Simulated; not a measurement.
ScGa3:

```
Ga Sc
1.0
     4.09500    0.00000    0.00000
     0.00000    4.09500    0.00000
     0.00000    0.00000    4.09500
Ga Sc
3 1
Direct
  0.50000 0.50000 0.00000
  0.50000 0.00000 0.50000
  0.00000 0.50000 0.50000
  0.00000 0.00000 0.00000
```

| Property | Result |
| --- | --- |
| Program | unnamed code |
| Task | single point |
| Functional | PBEsol |
| Potentials or basis | built-in PAW |
| Cutoff | 420 eV (not typed: the program's choice for these potentials) |
| k mesh | 7 × 7 × 7 |
| Occupations | fermi-dirac, width 0.05 eV |
| Spin | no spin polarisation |

On this cell: pressure -2.6 GPa; largest force zero by symmetry; band gap on the k mesh none (metal or under the smearing width).

The same run follows on a disturbed copy (atoms moved at random, drawn with an rms of 0.05 Å):

```
Ga Sc
1.0
     4.09500    0.00000    0.00000
     0.00000    4.09500    0.00000
     0.00000    0.00000    4.09500
Ga Sc
3 1
Direct
  0.49546 0.49556 0.99479
  0.50972 0.00018 0.50113
  0.00816 0.49737 0.50501
  0.99665 0.99769 0.00826
```

**Question.** What changes?

**Answer.** The energy (extrapolated to zero smearing) moves by +2.6 meV/atom; pressure -2.6 GPa; largest force 0.222 eV/Å; band gap on the k mesh none (metal or under the smearing width).

Forces in eV/Å, atoms in the order of the input:
```
Ga   0.074  0.057  0.099
Ga  -0.174 -0.046  0.057
Ga  -0.066  0.026 -0.013
Sc   0.166 -0.037 -0.143
```

Stress tensor (GPa, compression positive):
```
-2.54  0.00 -0.02
 0.00 -2.64  0.01
-0.02  0.01 -2.50
```

Caveats: the PAW data sets come from PBE, with cores solved anew for the run's functional, which leaves a small shift of forces and pressure.

Run times: of two timed runs behind this (PBEsol single point; inputs of 4 atoms), the shorter took 1.8 s of wall time and the longer 12 s, on 2 threads of Intel Xeon Platinum 8488C (Sapphire Rapids). Launch command: `dft run input.yaml --threads 2 --pin off --max-ram 5632MiB --backend cpu --events-out ev --progress --plain --runs-dir out`. The hosts were shared, and the program was a development build.
